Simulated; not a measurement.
## HfS2: density of states with PBEsol+U

Crystal: HfS2.

```xyz
3
Lattice="3.6397 0.0000 0.0000 -1.8198 3.1520 0.0000 0.0000 0.0000 6.0556" Properties=species:S:1:pos:R:3 pbc="T T T"
Hf    0.0000    0.0000    0.0000
S     0.0000    2.1014    1.4294
S     1.8198    1.0507    4.6262
```

The cell is a database's computed one.

```yaml
Program: an electronic-structure code
Task: density of states
Functional: PBEsol
Potentials_or_basis: all-electron LAPW, scalar-relativistic
Cutoff: 234 eV (chosen from the basis error)
Basis_error_allowed: 0.002 eV/atom
k_mesh: 8 × 8 × 5
Occupations: fermi-dirac, width 0.05 eV
Spin: no spin polarisation
Hubbard_terms: Hf d U = 2 eV
```

* Pressure: 0.5 GPa
* Largest force: 0.116 eV/Å
* Band gap on the k mesh: 1.39 eV, indirect (least direct gap 2.11 eV)

Forces on the atoms (eV/Å):
```
Hf   0.000  0.000  0.000
S    0.000  0.000  0.116
S    0.000  0.000 -0.116
```

Stress tensor (GPa, compression positive):
```
0.41 0.00 0.00
0.00 0.41 0.00
0.00 0.00 0.59
```

Levels at points of the mesh, in eV from the valence-band top:
| k point | band 28 | band 29 | band 30 | band 31 | band 32 | band 33 | band 34 | band 35 | band 36 | band 37 |
| --- | --- | --- | --- | --- | --- | --- | --- | --- | --- | --- |
| (0.00, 0.00, 0.00) | -2.76 | -2.76 | -0.07 | -0.05 | -0.05 | 2.27 | 2.27 | 2.83 | 5.27 | 5.56 |
| (0.00, -0.50, 0.00) | -2.95 | -2.44 | -2.34 | -1.79 | -1.28 | 1.51 | 4.22 | 4.27 | 6.21 | 6.43 |

States per cell in windows of 1 eV (zero at the valence-band top; states under -8 eV left out):
```
from (eV)  total
     -8.0   0.00
     -7.0   0.00
     -6.0   0.00
     -5.0   1.24
     -4.0   2.77
     -3.0   3.72
     -2.0   2.86
     -1.0   1.41
      0.0   0.00
      1.0   0.58
      2.0   1.79
      3.0   1.96
      4.0   1.75
      5.0   2.76
      6.0   1.77
      7.0   2.87
```

Wall time 27 s on 2 threads of Intel(R) Xeon(R) Processor @ 2.50GHz (Skylake/Cascade Lake) (shared host), peak memory 0.44 GiB.

The gap isn't set beside the measured one, since this odd mesh misses points on the zone boundary.

Caveat: U is the effective U less J, on atomic orbitals that reach past the spheres; spin-orbit coupling is left out, which moves the levels of the heavy elements; an odd mesh through Γ misses points on the zone boundary, where band edges often lie; this functional lacks dispersion, which binds the layers, so the pressure and a relaxed spacing across them are unreliable.
